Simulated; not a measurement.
# Ni3Ge: a fit and a missing row

Ni3Ge, Pm-3m, a = 3.578 Å. The structure is a Materials Project entry; whether it is the stable form wasn't checked. The program: PBE, PAW, 420 eV, Γ-centred 12×12×12 mesh on 4 atoms, Gaussian smearing 0.10 eV; no spin polarisation. Symmetry fixes shape and atoms, so the cell is only scaled; pressure is positive in compression.

```tsv
V (Å³/atom)	P (GPa)
10.077	33.21
10.420	22.59
10.764	13.70
11.107	6.25
11.451	0.00
11.794	-5.23
12.138	-9.61
12.596	?
```

Take V0 = 11.451 Å³/atom, fit the third-order Birch–Murnaghan form to the other rows, and predict the missing pressure.

With the Eulerian strain f = ½[(V0/V)^(2/3) − 1] and y = P/[3f(1 + 2f)^(5/2)], the form is the line y = B0 + 1.5 B0 (B0′ − 4) f. Rows (f, y): 0.04448, 201.1; 0.03246, 198.2; 0.02105, 195.7; 0.01027, 192.8; -0.00974, 188.0; -0.01905, 185.3. Means f = 0.01325, y = 193.52; Σ(Δf)² = 0.002986, ΣΔfΔy = 0.7382; the slope is their ratio. y = 190.2 + 247.2 f GPa, so B0 = 190.2 GPa and B0′ = 4 + 2 × (247.2)/(3 × 190.2) = 4.87. At V = 12.596, f = -0.03078, y = 182.59 and P = -14.38 GPa. The run gave -14.35 GPa, so the fit is 0.03 GPa too low, a small miss on the scale of the series. The form still works here, 22 % of the fitted range beyond its end.

Wall times with 4 atoms in the input, where recorded: PBE single point (7 runs), 7.2 to 16 s each; PBE cell relaxation, 36 s. They ran on one thread of Arm Neoverse V1. This isn't a like-for-like benchmark. The hosts were shared with other jobs. The program was a development build.
